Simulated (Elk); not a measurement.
Core levels of HfCo

```yaml
crystal:
  lattice:
    - [3.16400, 0.00000, 0.00000]
    - [0.00000, 3.16400, 0.00000]
    - [0.00000, 0.00000, 3.16400]
  atoms:
    - { symbol: Hf, position: [0.50000, 0.50000, 0.50000] }
    - { symbol: Co, position: [0.00000, 0.00000, 0.00000] }
```

Atom numbers follow the list: Hf1, Co2.

The cell comes from COD entry 1525530, which wasn't checked; take it as a given geometry.

Runs of this kind can end on a higher state of the open shell or of the magnetic order, so this needn't be the ground state of the method.

The calculation used DFT, PBE, all-electron APW+lo, Dirac cores, scalar-relativistic bands (Elk 11.2.3 with local patches).

Sampling and basis: a Γ-centred 9×9×9 k mesh, Fermi–Dirac smearing of 0.0272 eV, R·Kmax = 8 on the mean sphere radius, lmax = 10, spin-polarised from start moments Co2 up, ending with a cell moment of 0.33 μB; no run of a second program bears this one out, and levels, gaps and moments can depend on Elk's basis and start.

Levels are Kohn–Sham eigenvalues in eV below the Fermi level. Cores are solved by the Dirac equation on point nuclei, without Breit or QED terms; the bands are scalar-relativistic. These are initial-state values: measured binding energies are usually larger (except deep s levels of the heaviest atoms), while splittings and shifts carry over better.

Hf1 (sphere radius 2.57 bohr, 69.90 e inside): 1s 65197.3, 2s 11138.9, 2p1/2 10637.3, 2p3/2 9445.3, 3s 2534.3, 3p1/2 2312.1, 3p3/2 2056.7, 3d3/2 1681.12, 3d5/2 1625.41, 4s 506.72, 4p1/2 415.73, 4p3/2 357.28, 4d3/2 207.86, 4d5/2 197.16
Co2 (sphere radius 2.20 bohr, 25.80 e inside): 1s 7584.2, 2s 891.34, 2p1/2 772.25, 2p3/2 757.42, 3s 94.87

Task: What are the spin–orbit splittings of the core shells of Hf1?

Result: 2p 1192.0 eV, 3p 255.4 eV, 3d 55.7 eV, 4p 58.5 eV, 4d 10.7 eV.

Time and hardware: the Elk run behind this (2 atoms in its input) took 2.2 min of wall time on one thread (processor not recorded).
